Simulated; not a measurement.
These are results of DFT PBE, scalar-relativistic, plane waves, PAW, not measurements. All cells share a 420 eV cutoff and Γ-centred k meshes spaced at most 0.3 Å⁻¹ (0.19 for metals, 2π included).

These are static lattice energies at zero pressure. Only the structures computed here compete, so a lower one can exist. The k mesh leaves about 4 meV/atom of noise in metals. No run is spin-polarised.

5 distinct structures were compared, and only named types are asked about.

**Question.** Which is lower for BeNi, the nickel arsenide (Be on Ni sites) or the caesium chloride structure, and by how much?

**Answer.** The caesium chloride structure, by 437 meV/atom. It takes 8.9 Å³/atom against 9.9.

**Question.** Which is lower for BeNi, the rock salt or the CuPt (L1_1) structure, and by how much?

**Answer.** The CuPt (L1_1) structure, by 344 meV/atom. It takes 9.4 Å³/atom against 10.0.

**Question.** Which is lower for BeNi, the rock salt or the nickel arsenide (Be on Ni sites) structure, and by how much?

**Answer.** The nickel arsenide (Be on Ni sites) structure, by 157 meV/atom. It takes 9.9 Å³/atom against 10.0.

Timing: 8 of the runs behind this (PBE cell relaxation) took 8.3 to 47 s of wall time each (median 21 s), on 1 to 2 threads of various Arm Neoverse and Intel Xeon processors (where recorded). Some hosts were shared, so the times are rough. The program was a development build.
